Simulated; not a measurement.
Crystal: ZrPbO3.

```
Pb Zr O
1.0
     4.20893    0.00000    0.00000
     0.00000    4.20893    0.00000
     0.00000    0.00000    4.20893
Pb Zr O
1 1 3
Cartesian
  2.1045 2.1045 2.1045
  0.0000 0.0000 0.0000
  0.0000 2.1045 0.0000
  0.0000 0.0000 2.1045
  2.1045 0.0000 0.0000
```

The cell is a database's computed one.

Base run:

| Quantity | Value |
| --- | --- |
| Program | unnamed code |
| Functional | r2SCAN |
| Potentials or basis | built-in PAW |
| Cutoff | 500 eV |
| Density cutoff | 2000 eV |
| k mesh | 6 × 6 × 6 |
| Occupations | fermi-dirac, width 0.05 eV |
| Spin | no spin polarisation |
| Hubbard terms | Zr d U = 8 eV |

Its results: band gap on the k mesh 2.60 eV, indirect (least direct gap 2.77 eV); pressure -1.0 GPa.

Problem. The run is repeated on the same cell with these changes: hubbard terms from Zr d U = 8 eV to Zr d U = 2 eV. What comes out?

Solution. Band gap on the k mesh 2.70 eV, indirect (least direct gap 2.84 eV); pressure -4.7 GPa.

Caveats: spin-orbit coupling is left out, which as a rule narrows the gap of such compounds by several tenths of an eV; the PAW data sets come from PBE, with cores solved anew for the run's functional, which leaves a small shift of forces and pressure; the density of states is complete only up to the lowest level of the last band computed.

A k mesh can miss the band edges.

Not every run made on this cell is shown here.

Of two timed runs behind this (inputs of 5 atoms), the shorter took 8.7 s of wall time and the longer 9.4 s, on 2 threads of Arm Neoverse V1. Launch command: `dft run input.yaml --threads 2 --pin off --max-ram 5632MiB --backend cpu --events-out ev --progress --plain --runs-dir out`. The hosts were shared with other jobs. The program was a development build.
